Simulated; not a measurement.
TiSi:

```
Ti Si
1.0
     3.79895    0.00000    0.00000
     0.00000    1.80670    2.13948
     0.00000   -1.80670    2.13948
Ti Si
1 1
Cartesian
  0.0000 0.0000 0.1919
  1.8995 0.0000 2.3819
```

The cell comes from a database or a generator and needn't be the stable form of this composition.

- Program: an electronic-structure code
- Task: relaxation of cell and atoms
- Functional: RPBE
- Potentials or basis: built-in PAW
- Cutoff: 420 eV (not typed: the program's choice for these potentials)
- k mesh: 7 × 10 × 10
- Occupations: fermi-dirac, width 0.05 eV
- Spin: no spin polarisation

At the start: volume 14.68 Å³/atom.

Where does the relaxation end?

It ends after 6 steps and the volume is 14.95 Å³/atom (+1.8 %); space group Cmmm (No. 65, to 0.05 Å).

The path:
| step | energy change (eV) | largest force (eV/Å) | volume (Å³) |
| --- | --- | --- | --- |
| 1 | 0.0000 | 0.0489 | 29.37 |
| 2 | -0.0059 | 0.0318 | 30.04 |
| 3 | -0.0065 | 0.0246 | 29.94 |
| 4 | -0.0069 | 0.0073 | 29.87 |
| 5 | -0.0069 | 0.0005 | 29.90 |
| 6 | -0.0070 | 0.0005 | 29.90 |

Final structure:
```xyz
2
Lattice="3.8389 0.0000 0.0000 0.0000 1.8240 2.1349 0.0000 -1.8240 2.1349" Properties=species:S:1:pos:R:3 pbc="T T T"
Ti    0.0000    0.0000    0.2164
Si    1.9195    0.0000    2.3519
```

Caveat: the plane-wave basis is chosen anew once the cell has moved, so the energies of steps on either side of that aren't comparable; the PAW data sets come from PBE, with cores solved anew for the run's functional, which leaves a small shift of forces and pressure.

The RPBE cell relaxation behind this (2 atoms in its input) took 20 s of wall time on 2 threads of Arm Neoverse V1, with a peak memory of 0.37 GiB. Command: `dft run input.yaml --threads 2 --pin off --max-ram 5632MiB --backend cpu --events-out ev --progress --plain --runs-dir out`. The host was shared, so the time is rough. The program was a development build.
